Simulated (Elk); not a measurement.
## GaN under changes of volume

One of the cells (11.444 Å³/atom); the others are scaled copies at fixed shape and fractional positions:

```
CELL_PARAMETERS angstrom
0.00000 2.25350 2.25350
2.25350 0.00000 2.25350
2.25350 2.25350 0.00000
ATOMIC_POSITIONS crystal
Ga 0.00000 0.00000 0.00000
N 0.25000 0.25000 0.25000
```

The cell is a database's computed one.

- Program: Elk 11.2.3 (patched build)
- Functional: LDA
- Potentials or basis: APW+lo converged
- rgkmax: 10
- k mesh: 10 × 10 × 10
- Occupations: fermi-dirac, width 0.05 eV
- Spin: no spin polarisation

```csv
volume (Å³/atom),energy over the lowest point (meV/atom),gap on the mesh (eV)
10.757,?,?
10.986,0.00,2.00
11.215,0.58,1.87
11.444,6.70,1.74
11.673,17.85,1.61
11.902,33.47,1.48
12.131,53.07,1.36
```

Q: What does the run at 10.757 Å³/atom give?

A: Energy over the lowest point 5.66 meV/atom; gap on the mesh 2.14 eV.

Worked out: A Birch-Murnaghan fit of order 3 (a polynomial in V^(-2/3)) to the other rows has its minimum at 11.08 Å³/atom with B0 = V·E''(V) = 202 GPa and B' = 4.4. It gives 5.68 meV/atom at 10.757 Å³/atom, against the run's 5.66. A straight line through the other rows of the gap, of slope -6.48 eV per unit of ln V (its deformation potential), extrapolates to 2.14 eV, against the run's 2.14.

Energies are extrapolated to zero smearing.

Caveats: some core charge leaks from the spheres.

Spin-orbit coupling on Ga is left out.

Timing: 7 timed runs behind this (LDA equation of state; inputs of 2 atoms) needed 3.8 to 4.4 min of wall time each (median 4.1 min), on 2 threads of Arm Neoverse V2. Launch command: `OMP_NUM_THREADS=2 elk`. The hosts were shared with other jobs.
